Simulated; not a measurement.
# Cu3Sn: opening a crack plane

Cu3Sn, Pmmn, a = 4.237 Å, b = 5.444 Å, c = 4.798 Å. The structure is a COD entry; whether it is the stable form wasn't checked. The program: PBEsol, PAW, 420 eV, Γ-centred 9×7×4 mesh on 16 atoms, Gaussian smearing 0.15 eV; no spin polarisation. One cut on (001) per cell of 16 atoms is opened rigidly by x, between planes of Cu+Sn and Cu+Sn that stand 1.48 Å apart; y is the energy per area (23.069 Å², 1 eV/Å² = 16.02 J/m²).

```
x (Å) y (J/m²)
 0.00     0.000
 0.50         ?
 1.00     1.111
 2.00     1.781
 3.00     1.971
 6.00     2.018
```

Fit the universal binding curve y = W[1 − (1 + x/l) e^(−x/l)] to the other rows, give the peak stress, and predict the missing value.

Least squares gives W = 2.02 J/m² and l = 0.543 Å. The stress dy/dx peaks at x = l with W/(e l) = 13.7 GPa, for rigid faces. At x = 0.50: x/l = 0.921, y = 0.475 J/m². The run gave 0.461 J/m², so the fit is 0.014 J/m² too high, a small miss on the scale of the series.

Cost: 6 runs of about 26 core-minutes in all, on Arm Neoverse V1 (shared hosts).